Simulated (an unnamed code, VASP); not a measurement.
# One calculation of SiRu, two programs

```
CELL_PARAMETERS angstrom
2.91612 0.00000 0.00000
0.00000 2.91612 0.00000
0.00000 0.00000 2.91612
ATOMIC_POSITIONS crystal
Si 0.50000 0.50000 0.50000
Ru 0.00000 0.00000 0.00000
```

The cell comes from a database or a generator and needn't be the stable form of this composition.

Alike in both runs: task single point; functional PBEsol; k mesh 6 × 6 × 6; occupations gaussian, width 0.1 eV; no spin polarisation.

|  | VASP | unnamed code |
| --- | --- | --- |
| version | VASP 6.6.1 | unnamed code |
| potentials or method | VASP PAW PBE potentials, release 64 (Si, Ru_pv) | scalar-relativistic, plane waves, PAW |
| plane-wave cutoff (eV) | 520 | 420 |
| valence electrons in the cell | 18 | 20 |

```csv
,VASP,unnamed code,unnamed code less VASP
gap on the k mesh at the Fermi level (eV),none,none,-
pressure (GPa),-1.0,-1.2,-0.20
```

A gap of «none» marks a metal or a gap that the smearing closes. The two sets of potentials don't hold the same shells in valence.

Caveats: the PAW data sets were made with another functional, which shifts forces and pressure a little (VASP).

Cost of the runs:

|  | VASP | unnamed code |
| --- | --- | --- |
| wall time | not given | 0.82 s |
| run on | 1 core | 1 thread |
| processor | Intel Xeon 6975P-C (Granite Rapids) | Intel Xeon Platinum 8375C (Ice Lake) |
| launch command | `mpirun -np 1 vasp_std > vasp.out` | `dft run input.yaml --threads 1 --pin off --max-ram 2560MiB --backend cpu --events-out ev --progress --plain --runs-dir out` |

Each run was timed once on a host shared with other jobs, which can slow it. A run may also have computed things that aren't shown. The unnamed code was a development build.
